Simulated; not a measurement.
Could ScAl$_{2}$ exist in this structure?

Plane-wave DFT with scalar-relativistic PAW potentials. The crystal relaxes under PBE to Fd-3m with a = 7.587 Å, 18.19 Å³/atom. No spin polarisation. Whether it is the stable form of this composition wasn't checked.

```cif
data_structure
_symmetry_space_group_name_H-M 'P 1'
_symmetry_Int_Tables_number 1
_cell_length_a 5.3645
_cell_length_b 5.3645
_cell_length_c 5.3645
_cell_angle_alpha 60.000
_cell_angle_beta 60.000
_cell_angle_gamma 60.000
_cell_volume 109.16
loop_
_atom_site_label
_atom_site_type_symbol
_atom_site_fract_x
_atom_site_fract_y
_atom_site_fract_z
_atom_site_occupancy
Sc1 Sc 0.50000 0.50000 0.50000 1
Sc2 Sc 0.75000 0.75000 0.75000 1
Al1 Al 0.12500 0.12500 0.12500 1
Al2 Al 0.62500 0.12500 0.12500 1
Al3 Al 0.12500 0.62500 0.12500 1
Al4 Al 0.12500 0.12500 0.62500 1
```

Question: Test it against the elements, against displacements at the zone centre and against strain.

Answer:
- Energy over the elements: -0.481 eV/atom (PBE, standard states in the same functional, gases uncorrected)
- Optical modes at Γ: all 15 real, 158 to 458 cm⁻¹ (PBE, no gap at this level, so no LO-TO term)
- Least eigenvalue of the elastic tensor: 66 GPa (PBE, smearing 0.15 eV on a cell relaxed with it; where the run has no gap this value hangs on mesh and smearing)

It passes all three tests. So it is a local minimum against everything tried and bound against the elements. Modes at other wave vectors, other structures and decomposition into other compounds weren't tested here.

Run times: 5 timed runs behind this needed 1.9 to 42 s of wall time each (median 21 s), on 1 to 2 threads of Arm Neoverse V1 or Intel Xeon 6975P-C (Granite Rapids), where recorded. Among them: PBE cell relaxation (6 atoms), 21 s on one thread; PBE phonon run, 34 s on 2 threads; PBE elastic-constant run (6 atoms), 42 s on 2 threads. Each time covers all that its run computed. Some hosts were shared, and the program was a development build.
